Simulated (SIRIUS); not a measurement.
YSb under changes of volume

One of the cells (30.240 Å³/atom); the others are scaled copies at fixed shape and fractional positions:

```xyz
2
Lattice="0.0000 3.1155 3.1155 3.1155 0.0000 3.1155 3.1155 3.1155 0.0000" Properties=species:S:1:pos:R:3 pbc="T T T"
Sb    0.0000    0.0000    0.0000
Y     3.1155    3.1155    3.1155
```

- Program: SIRIUS 7.12.0
- Functional: PBEsol
- Potentials or basis: PseudoDojo 0.4.1 PBEsol standard (scalar relativistic)
- Cutoff: 1102 eV
- Density cutoff: 4408 eV
- k mesh: 8 × 8 × 8
- Occupations: fermi-dirac, width 0.05 eV
- Spin: no spin polarisation

```tsv
volume (Å³/atom)	energy over the lowest point (meV/atom)	pressure (GPa)
27.868	4.23	1.8
28.461	0.00	0.4
29.054	0.97	-1.0
30.240	16.53	-3.2
30.833	?	?
31.426	47.42	-5.1
```

Q: What does the run at 30.833 Å³/atom give?

A: Energy over the lowest point 30.25 meV/atom; pressure -4.2 GPa.

Worked out: A Birch-Murnaghan fit of order 3 (a polynomial in V^(-2/3)) to the other rows has its minimum at 28.64 Å³/atom with B0 = V·E''(V) = 66 GPa and B' = 4.0. It gives 30.25 meV/atom at 30.833 Å³/atom, against the run's 30.25, and -dE/dV = -4.2 GPa, against -4.2.

Energies are extrapolated to zero smearing.

Time and hardware: 6 timed runs behind this (PBEsol single point; inputs of 2 atoms) needed 43 to 59 s of wall time each (median 44 s), on one thread of Intel Xeon Platinum 8488C (Sapphire Rapids). The hosts were shared, so the times are rough.
